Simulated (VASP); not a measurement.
TiZn3:

```xyz
4
Lattice="3.8808 0.0000 0.0000 0.0000 3.8808 0.0000 0.0000 0.0000 3.8808" Properties=species:S:1:pos:R:3 pbc="T T T"
Zn    1.9404    0.0000    1.9404
Zn    1.9404    1.9404    0.0000
Zn    0.0000    1.9404    1.9404
Ti    0.0000    0.0000    0.0000
```

The cell comes from a database or a generator and needn't be the stable form of this composition.

Base run:

- Program: VASP 6.6.1
- Functional: PBE
- Potentials or basis: VASP PAW PBE potentials, release 64 (Zn, Ti_sv)
- Cutoff: 520 eV
- k mesh: 5 × 5 × 5
- Occupations: fermi-dirac, width 0.05 eV
- Spin: no spin polarisation
- Hubbard terms: Ti d U = 4 eV

Its results: band gap on the k mesh none (metal or under the smearing width); pressure 6.0 GPa.

**Question.** The run is repeated on the same cell with these changes: hubbard terms from Ti d U = 4 eV to Ti d U = 6 eV. What comes out?

**Answer.** Band gap on the k mesh none (metal or under the smearing width); pressure 7.2 GPa.

Caveats: U without spin polarisation on a metal has little footing; the U is typed as a test and isn't derived for this compound.

Timing: of two timed runs behind this (PBE+U single point; inputs of 4 atoms), the shorter needed 22 s of wall time and the longer 24 s, on one MPI rank of Intel Xeon Platinum 8375C (Ice Lake). Launch command: `mpirun -np 1 vasp_std > vasp.out`. The hosts were shared, so the times are rough.
